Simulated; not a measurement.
# TaRu: how the settings move a relaxation

Question: which choices in the input matter for TaRu?

Method: reference: DFT, PBE, all-electron LAPW, scalar-relativistic.

## (1) The starting structure

It takes space group Pm-3m (No. 221, cubic). The conventional cell has a = 3.179 Å, b = 3.179 Å, c = 3.179 Å, α = 90.00°, β = 90.00°, γ = 90.00°. Ta (site symmetry m-3m) has 8 Ru at 2.75 Å as nearest neighbours. Around Ru (site symmetry m-3m) lie 8 Ta at 2.75 Å.

Coordinates:

```
CELL_PARAMETERS angstrom
3.17884 0.00000 0.00000
0.00000 3.17884 0.00000
0.00000 0.00000 3.17884
ATOMIC_POSITIONS crystal
Ta 0.50000 0.50000 0.50000
Ru 0.00000 0.00000 0.00000
```

## (2) Baseline

Contents of input.yaml:

```yaml
crystal:
  lattice:
    - [3.178842, 0.0, 0.0]
    - [0.0, 3.178842, 0.0]
    - [0.0, 0.0, 3.178842]
  atoms:
    - { symbol: Ta, position: [0.5, 0.5, 0.5] }
    - { symbol: Ru, position: [0.0, 0.0, 0.0] }
kpoints:
  mp_grid: { grid: [10, 10, 10] }
scf:
  occupations: { method: fermi_dirac, width: 0.05 }
hamiltonian:
  xc: pbe
  pseudopotentials: { kind: all_electron, lapw: { basis_error: 0.001 } }
output:
  forces: true
  stress: true
relax:
  f_tol: 0.005
  max_steps: 80
  cell: {}
```

Command:

```
$ dft run input.yaml --threads 1 --pin off --max-ram 2048MiB --backend cpu --events-out ev --progress --plain --runs-dir out
```

## (3) Changing settings: f_tol 0.1, max_displacement 0.5

Changes to input.yaml since step 2:

```diff
@@ -19,4 +19,5 @@
 relax:
-  f_tol: 0.005
+  f_tol: 0.1
   max_steps: 80
   cell: {}
+  max_displacement: 0.5
```

## (4) Variant: mp_grid.shift [0.5, 0.5, 0.5]

Changes to input.yaml since step 2:

```diff
@@ -9,3 +9,3 @@
 kpoints:
-  mp_grid: { grid: [10, 10, 10] }
+  mp_grid: { grid: [10, 10, 10], shift: [0.5, 0.5, 0.5] }
 scf:
```

Before running it: what results should come out? Wanted: for each run, ending; energy change; pressure; gap; force.

The runs gave:

| run | ending | energy change | pressure (GPa) | gap (eV) | force (eV/Å) | cycles | time |
| --- | --- | --- | --- | --- | --- | --- | --- |
| reference | converged | 0 | 0.0 | 0.00 | 0.00 | 28 | 2.2 min |
| 1: f_tol 0.1, max_displacement 0.5 | converged | 0.0 meV/atom | 0.0 | 0.00 | 0.00 | 28 | 2.2 min |
| 2: mp_grid.shift [0.5, 0.5, 0.5] | converged | +0.6 meV/atom | 0.0 | 0.00 | 0.00 | 28 | 89 s |

**Reading.** Of the converged runs whose energies compare with the reference's, «mp_grid.shift [0.5, 0.5, 0.5]» moves the energy most (+0.6 meV/atom) and «f_tol 0.1, max_displacement 0.5» least (0.0 meV/atom).

Time and hardware: 3 timed runs behind this (inputs of 2 atoms) took 89 s to 2.2 min of wall time each, on one thread of Arm Neoverse N1. The hosts were shared, so the times are rough. The program was a development build.
